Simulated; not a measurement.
Before relaxation, 1 H2Se a cell, tilted, over a hollow Sb-Ga site (GaSb, F-43m (No. 216), (1 1 1) face):

```
CELL_PARAMETERS angstrom
8.66808 0.00000 0.00000
-4.33404 7.50678 0.00000
0.00000 0.00000 24.11961
ATOMIC_POSITIONS crystal
Sb 0.50000 0.00000 0.33168
Sb 0.50000 0.50000 0.33168
Sb 0.00000 0.00000 0.33168
Sb 0.00000 0.50000 0.33168
Ga 0.16667 0.83333 0.36836
Ga 0.16667 0.33333 0.36836
Ga 0.66667 0.83333 0.36836
Ga 0.66667 0.33333 0.36836
Sb 0.66667 0.83333 0.48474
Sb 0.66667 0.33333 0.48474
Sb 0.16667 0.83333 0.48474
Sb 0.16667 0.33333 0.48474
Ga 0.33333 0.66667 0.51617
Ga 0.33333 0.16667 0.51617
Ga 0.83333 0.66667 0.51617
Ga 0.83333 0.16667 0.51617
Se 0.13794 0.51715 0.63401
H 0.99988 0.34119 0.66112
H 0.00000 0.50000 0.59080
```

All numbers below come from an electronic-structure code, DFT PBE+D3(BJ), scalar-relativistic, plane waves, PAW. Cutoff 420 eV; k points 3×3×1 on the computed 19-atom cell (Γ-centred); Gaussian smearing, width 0.10 eV; no spin polarisation. The cell repeats along c with a dipole correction in the vacuum.

Atoms 1, 2, 3, 4, 5, 6, 7, 8 (counted from 1) are held. The cell is fixed. Force threshold 0.04 eV/Å.

Problem. Where does it end?

Solution. The energy falls by 0.400 eV in 15 steps, to:

```yaml
crystal:
  lattice:
    - [8.66808, 0.00000, 0.00000]
    - [-4.33404, 7.50678, 0.00000]
    - [0.00000, 0.00000, 24.11961]
  atoms:
    - { symbol: Sb, position: [0.50000, 0.00000, 0.33168] }
    - { symbol: Sb, position: [0.50000, 0.50000, 0.33168] }
    - { symbol: Sb, position: [0.00000, 0.00000, 0.33168] }
    - { symbol: Sb, position: [0.00000, 0.50000, 0.33168] }
    - { symbol: Ga, position: [0.16667, 0.83333, 0.36836] }
    - { symbol: Ga, position: [0.16667, 0.33333, 0.36836] }
    - { symbol: Ga, position: [0.66667, 0.83333, 0.36836] }
    - { symbol: Ga, position: [0.66667, 0.33333, 0.36836] }
    - { symbol: Sb, position: [0.68516, 0.82087, 0.48541] }
    - { symbol: Sb, position: [0.69421, 0.36329, 0.48443] }
    - { symbol: Sb, position: [0.15876, 0.83474, 0.48089] }
    - { symbol: Sb, position: [0.17459, 0.33670, 0.48445] }
    - { symbol: Ga, position: [0.34322, 0.68042, 0.50953] }
    - { symbol: Ga, position: [0.35334, 0.17233, 0.50558] }
    - { symbol: Ga, position: [0.85314, 0.67582, 0.54276] }
    - { symbol: Ga, position: [0.83180, 0.16089, 0.50647] }
    - { symbol: Se, position: [0.25714, 0.66638, 0.62216] }
    - { symbol: H, position: [0.16348, 0.46890, 0.62270] }
    - { symbol: H, position: [0.08799, 0.66331, 0.60345] }
```

The end is the local minimum or symmetric point that this start leads to. The slab is only 4.4 Å thick, so the energy isn't converged with thickness.

Cost: 1 run of about 29 core-minutes, on Intel Xeon 6975P-C (Granite Rapids) (shared hosts).